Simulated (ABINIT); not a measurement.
# MgSi (P1) in ABINIT: single point with LDA

Aim: the single point of MgSi with LDA.

Program: ABINIT 10.8.3 (patched build). These are calculated values, not measurements. Logs are shortened: lines on timing, memory, paths and dates and some standing lists are left out, and cuts for length are marked. The log counts tension as positive stress, the text compression.

## 1. The cell of the first run

The typed cell holds 4 atoms: a = 5.704 Å, b = 5.704 Å, c = 4.397 Å, α = 90.00°, β = 90.00°, γ = 149.04°.

The cell comes from a database or a generator and needn't be the stable form of this composition.

## 2. Single point, LDA (cell stretched)

run.abi

```
# Pseudopotentials
pp_dirpath "./"
pseudos "Mg.upf, Si.upf"

# Structure
acell 10.7795527625 10.7795527625 8.3096778629
rprim
     0.2668663732    -0.9637335414     0.0000000000
     0.2668663732     0.9637335414     0.0000000000
     0.0000000000     0.0000000000     1.0000000000
ntypat 2
znucl 12 14
natom 4
typat 1 1 2 2
xred
     0.7734751100     0.1097984100     0.7770442800
     0.1881268300     0.8733731400     0.2361837900
     0.4562490000     0.5584962800     0.2588778900
     0.5821490500     0.4583321700     0.7278940400
chkprim 0
chksymtnons 0
tolsym 1.0e-6

# Plane-wave basis
ecut 40.0

# k points
kptopt 1
ngkpt 7 7 4
nshiftk 1
shiftk 0.0 0.0 0.0

# Exchange and correlation
ixc 7

# Bands and occupations
nband 18
occopt 3
tsmear 0.05 eV

# SCF cycle
nstep 100
tolvrs 1.0e-10

# Output
iomode 3
prtwf 0
prtden 0
prteig 0
prtebands 0
enunit 1
```

Potentials or basis: PseudoDojo NC SR LDA v0.4.1 standard.

Run with:

```bash
> abinit run.abi > log 2>&1
```

run.abo:

```text
.Version 10.8.3 of ABINIT
 Symmetries : space group P1 (#  1); Bravais aP (primitive triclinic)
================================================================================
 Values of the parameters that define the memory need of the present run
     intxc =       0    ionmov =       0      iscf =       7    lmnmax =       6
     lnmax =       6     mgfft =      64  mpssoang =       3    mqgrid =    3001
     natom =       4  nloc_mem =       1    nspden =       1   nspinor =       1
    nsppol =       1      nsym =       1    n1xccc =    2501    ntypat =       2
    occopt =       3   xclevel =       1
       mpw =        6030          nfft =      196608          nkpt =          99
================================================================================
================================================================================

--------------------------------------------------------------------------------
------------- Echo of variables that govern the present computation ------------
--------------------------------------------------------------------------------
 -outvars: echo values of preprocessed input variables --------
            acell      1.0779552762E+01  1.0779552762E+01  8.3096778629E+00 Bohr
              amu      2.43050000E+01  2.80855000E+01
          chkprim           0
      chksymtnons           0
             ecut      4.00000000E+01 Hartree
           enunit           1
                       outvar_i_n : Printing only first  50 k-points.
              ixc           7
                       outvar_i_n : Printing only first  50 k-points.
         kptrlatt        7    0    0      0    7    0      0    0    4
          kptrlen      3.32387115E+01
            natom           4
            nband          18
            ngfft          64      64      48
             nkpt          99
            nstep         100
             nsym           1
           ntypat           2
                       prtocc : prtvol=0, do not print more k-points.
           occopt           3
           prtden           0
        prtebands           0
           prteig           0
            prtwf           0
            rprim      2.6686637320E-01 -9.6373354140E-01  0.0000000000E+00
                       2.6686637320E-01  9.6373354140E-01  0.0000000000E+00
                       0.0000000000E+00  0.0000000000E+00  1.0000000000E+00
          spgroup           1
           tolsym      1.00000000E-06
           tolvrs      1.00000000E-10
           tsmear      1.83746611E-03 Hartree
            typat      1  1  2  2
                       outvars : Printing only first  50 k-points.
           xangst      1.3445932895E+00 -3.6485089879E+00  3.4168907142E+00
                       1.6159045914E+00  3.7670861746E+00  1.0385691262E+00
                       1.5447306674E+00  5.6209615325E-01  1.1383617140E+00
                       1.5839080812E+00 -6.8067328496E-01  3.2007627496E+00
            xcart      2.5409130679E+00 -6.8946827551E+00  6.4569876520E+00
[... 128 lines left out ...]
    2      -0.097001454270      0.121252369275     -0.000077230609
    3       0.246296421102     -0.239740609973      0.054198566859
    4      -0.142883975120      0.147673298343     -0.085213580552

 cartesian coordinates (angstrom) at end:
    1      1.34459328948989    -3.64850898793958     3.41689071420721
    2      1.61590459142908     3.76708617462001     1.03856912619866
    3      1.54473066738097     0.56209615325109     1.13836171402556
    4      1.58390808121617    -0.68067328495732     3.20076274958587

 cartesian forces (hartree/bohr) at end:
    1      0.00618695857550     0.00110103778621    -0.00376302861466
    2     -0.00421505783148    -0.01050611374750     0.00001640669702
    3     -0.00113946723274     0.02339112611371    -0.00651523007200
    4     -0.00083243351128    -0.01398605015241     0.01026185198964
 frms,max,avg= 9.4617479E-03 2.3391126E-02  -1.548E-12  1.644E-06 -7.113E-06 h/b

 cartesian forces (eV/Angstrom) at end:
    1      0.31814620155822     0.05661763937486    -0.19350271146974
    2     -0.21674698837376    -0.54024609040449     0.00084366628195
    3     -0.05859376096884     1.20282006618197    -0.33502660061348
    4     -0.04280545221561    -0.71919161515235     0.52768564580127
 frms,max,avg= 4.8654264E-01 1.2028201E+00  -7.961E-11  8.452E-05 -3.657E-04 e/A
 length scales= 10.779552762500 10.779552762500  8.309677862900 bohr
              =  5.704293661772  5.704293661772  4.397292152009 angstroms
 Fermi (or HOMO) energy (eV) =   5.89446   Average Vxc (eV)=  -9.87374
 Eigenvalues (   eV  ) for nkpt=  99  k points:
 kpt#   1, nband= 18, wtk=  0.00510, kpt=  0.0000  0.0000  0.0000 (reduced coord)
 -69.79153  -69.75619  -37.22245  -37.21983  -37.20610  -37.18981  -37.18556  -37.17875
  -5.78132   -0.63540    1.03063    1.58924    2.64064    6.99044    7.48913    8.33234
   8.47951    8.96422
 prteigrs : prtvol=0 or 1, do not print more k-points.

--- !EnergyTerms
iteration_state     : {dtset: 1, }
comment             : Components of total free energy in Hartree
kinetic             :  7.06491968704449E+01
hartree             :  4.56268255889091E+01
xc                  : -1.84790301362596E+01
Ewald energy        : -6.20612137024804E+01
psp_core            :  1.79336171399573E+00
local_psp           : -1.29572059468909E+02
non_local_psp       : -3.50159046839990E+01
internal            : -1.27058823818298E+02
'-kT*entropy'       : -1.06527566249839E-03
total_energy        : -1.27059889093961E+02
total_energy_eV     : -3.45747571850728E+03
band_energy         : -2.61457952500003E+01
...

 Cartesian components of stress tensor (hartree/bohr^3)
  sigma(1 1)=  1.02335965E-04  sigma(3 2)=  2.82638594E-06
  sigma(2 2)=  4.70906579E-05  sigma(3 1)=  8.98494702E-06
  sigma(3 3)=  1.27398502E-04  sigma(2 1)= -3.78364093E-06

-Cartesian components of stress tensor (GPa)         [Pressure= -2.7148E+00 GPa]
- sigma(1 1)=  3.01082804E+00  sigma(3 2)=  8.31551452E-02
- sigma(2 2)=  1.38545499E+00  sigma(3 1)=  2.64346268E-01
- sigma(3 3)=  3.74819333E+00  sigma(2 1)= -1.11318559E-01

== END DATASET(S) ==============================================================
================================================================================

 -outvars: echo values of variables after computation  --------
            acell      1.0779552762E+01  1.0779552762E+01  8.3096778629E+00 Bohr
           etotal     -1.2705988909E+02
            fcart      6.1869585755E-03  1.1010377862E-03 -3.7630286147E-03
                      -4.2150578315E-03 -1.0506113748E-02  1.6406697023E-05
                      -1.1394672327E-03  2.3391126114E-02 -6.5152300720E-03
                      -8.3243351128E-04 -1.3986050152E-02  1.0261851990E-02
            rprim      2.6686637320E-01 -9.6373354140E-01  0.0000000000E+00
                       2.6686637320E-01  9.6373354140E-01  0.0000000000E+00
                       0.0000000000E+00  0.0000000000E+00  1.0000000000E+00
           strten      1.0233596515E-04  4.7090657879E-05  1.2739850177E-04
                       2.8263859383E-06  8.9849470209E-06 -3.7836409272E-06
           xangst      1.3445932895E+00 -3.6485089879E+00  3.4168907142E+00
                       1.6159045914E+00  3.7670861746E+00  1.0385691262E+00
                       1.5447306674E+00  5.6209615325E-01  1.1383617140E+00
                       1.5839080812E+00 -6.8067328496E-01  3.2007627496E+00
             xred      7.7347511000E-01  1.0979841000E-01  7.7704428000E-01
                       1.8812683000E-01  8.7337314000E-01  2.3618379000E-01
                       4.5624900000E-01  5.5849628000E-01  2.5887789000E-01
                       5.8214905000E-01  4.5833217000E-01  7.2789404000E-01
 Calculation completed.
```

Run time: 7.2 min. Hardware: 1 thread of Arm Neoverse V1, shared host; peak memory 0.26 GiB.

Results:

| Item | Value |
| --- | --- |
| Free energy | -3457.4757 eV |
| Pressure | -2.7 GPa |
| Largest force | 1.250 eV/Å |
| Band gap on the k mesh | none (metal or under the smearing width) |
| Valence electrons inside the program's atomic spheres | Mg 8.31, 8.33; Si 1.69, 1.70 |

Forces on the atoms (eV/Å):
```
Mg   0.318  0.057 -0.194
Mg  -0.217 -0.540  0.001
Si  -0.059  1.203 -0.335
Si  -0.043 -0.719  0.528
```

Levels at points of the mesh, in eV from the Fermi level:
```tsv
k point	band 11	band 12	band 13	band 14	band 15	band 16	band 17	band 18
(0.00, 0.00, 0.00)	-4.86	-4.31	-3.25	1.10	1.59	2.44	2.59	3.07
(0.00, 0.00, 0.50)	-4.20	-4.07	-2.63	-2.48	3.80	4.09	4.40	4.72
```
